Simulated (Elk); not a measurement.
## Where the states of NbRh lie

```cif
data_structure
_symmetry_space_group_name_H-M 'P4/mmm'
_symmetry_Int_Tables_number 123
_cell_length_a 2.8567
_cell_length_b 2.8567
_cell_length_c 3.8804
_cell_angle_alpha 90.000
_cell_angle_beta 90.000
_cell_angle_gamma 90.000
_cell_volume 31.67
loop_
_atom_site_label
_atom_site_type_symbol
_atom_site_symmetry_multiplicity
_atom_site_Wyckoff_symbol
_atom_site_fract_x
_atom_site_fract_y
_atom_site_fract_z
_atom_site_occupancy
Nb1 Nb 1 a 0.00000 0.00000 0.00000 1
Rh1 Rh 1 d 0.50000 0.50000 0.50000 1
```

The runs use the primitive cell with vectors (2.857, 0.000, 0.000), (0.000, 2.857, 0.000), (0.000, 0.000, 3.880) Å, to which the k mesh refers.

Structure from Materials Project entry mp-1963 (possibly hypothetical), not relaxed further.

Theory: DFT, PBE, all-electron APW+lo, Dirac cores, scalar-relativistic bands in Elk 11.2.3 with local patches.

Sampling and basis: a Γ-centred 11×11×9 k mesh, Fermi–Dirac smearing of 0.0272 eV, R·Kmax = 8 on the mean sphere radius, lmax = 10, no spin polarisation; no run of a second program bears this one out, and levels, gaps and moments can depend on Elk's basis and start.

**Question.** Which of the resolved shells contributes most within 0.3 eV of the Fermi level?

**Answer.** Nb d, with 42 % of all states there; Rh d follows with 26 %.

**Question.** Where is the centre of the filled Rh d states between -15 eV and the top of the filled states?

**Answer.** -2.67 eV from the Fermi level.

**Question.** Tabulate the density of states.

**Answer.** States per eV and cell, averaged over 0.6 eV, from -7.3 to 6.4 eV, with energies (bin centres) from the Fermi level; empty bins are left out. The partial columns, the largest 4 alone, are parts inside the muffin-tin spheres by angular momentum, or the part between the spheres (interstitial), summed over atoms of an element.
```tsv
E (eV)	total	Rh d	Nb d	interstitial	Rh p
-7.1	0.01	0.00	0.00	0.01	0.00
-6.5	0.09	0.00	0.00	0.05	0.00
-5.9	0.17	0.00	0.00	0.09	0.00
-5.3	0.44	0.07	0.04	0.19	0.01
-4.8	2.06	0.74	0.29	0.69	0.03
-4.2	3.78	1.78	0.56	1.05	0.06
-3.6	2.87	1.58	0.41	0.69	0.05
-3.0	2.53	1.53	0.31	0.54	0.05
-2.4	3.11	1.98	0.37	0.56	0.05
-1.9	2.91	1.89	0.35	0.48	0.06
-1.3	2.29	1.17	0.45	0.46	0.10
-0.7	2.62	0.95	0.88	0.57	0.12
-0.1	1.86	0.51	0.75	0.42	0.09
0.5	1.52	0.43	0.66	0.31	0.06
1.0	1.30	0.50	0.53	0.19	0.03
1.6	2.55	0.69	1.29	0.41	0.06
2.2	1.53	0.30	0.88	0.25	0.04
2.8	1.75	0.28	1.10	0.26	0.03
3.3	2.27	0.42	1.47	0.27	0.03
3.9	1.48	0.27	0.94	0.19	0.03
4.5	0.65	0.11	0.34	0.11	0.03
5.1	0.51	0.08	0.25	0.10	0.03
5.7	0.45	0.07	0.19	0.10	0.03
6.2	0.49	0.06	0.21	0.12	0.04
```

Cost: the Elk run behind this (2 atoms in its input) took 63 s of wall time on one thread (processor not recorded).
